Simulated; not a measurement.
Runs of the program on TiAg. The structure is tetragonal, space group P4/nmm (No. 129). Conventional cell: a = 2.904 Å, b = 2.904 Å, c = 8.133 Å, α = 90.00°, β = 90.00°, γ = 90.00°. Ag (site symmetry 4mm) has 8 Ag at 2.90 to 2.91 Å and 4 Ti at 2.93 Å as nearest neighbours. Around Ti (site symmetry 4mm) lie 8 Ti at 2.79 to 2.90 Å and 4 Ag at 2.93 Å. The cell comes from a database or a generator and needn't be the stable form of this composition.

```csv
level,cell,cutoff (eV),target pressure (GPa),gap on the mesh (eV),pressure (GPa),relaxed volume (Å³/atom)
PBEsol,relaxed,420,-,none,0.0,16.61
PBEsol,relaxed to 2 GPa,420,2,none,2.0,-
PBEsol,relaxed to 20 GPa,420,20,none,20.0,-
PBEsol,relaxed to 30 GPa,420,30,none,30.0,-
PBEsol,relaxed to 5 GPa,420,5,none,5.0,-
BLYP,relaxed,420,-,none,0.0,18.43
r2SCAN,relaxed,500,-,none,0.0,(a)
LDA,relaxed,420,-,none,0.0,16.01
```

Alike in all rows: task relaxation of cell and atoms; potentials or basis built-in PAW; no spin polarisation; k mesh 9 × 9 × 4; smearing fermi-dirac 0.05 eV.

Q: Estimate the missing entries.

A: (a) 17.14.

Caveats: the plane-wave basis is chosen anew once the cell has moved, so the energies of steps on either side of that aren't comparable; the PAW data sets come from PBE, with cores solved anew for the run's functional, which leaves a small shift of forces and pressure; the volume moved by over 15 % (some runs).

A k mesh can miss the band edges, and the runs leave out spin-orbit coupling on Ag.

A gap of «none» marks a metal or a gap under the smearing width.

Runs at the PBE level aren't shown here.

Wall time of the runs with 4 atoms in the input: LDA cell relaxation, 15 s; BLYP cell relaxation, 23 s; r2SCAN cell relaxation, 30 s; PBEsol cell relaxation (5 runs), 15 to 41 s each. They ran on 2 threads of Arm Neoverse N1 or Arm Neoverse V2. Launch command: `dft run input.yaml --threads 2 --pin off --max-ram 5632MiB --backend cpu --events-out ev --progress --plain --runs-dir out`. Each time covers all that its run computed. The hosts were shared, and the program was a development build.
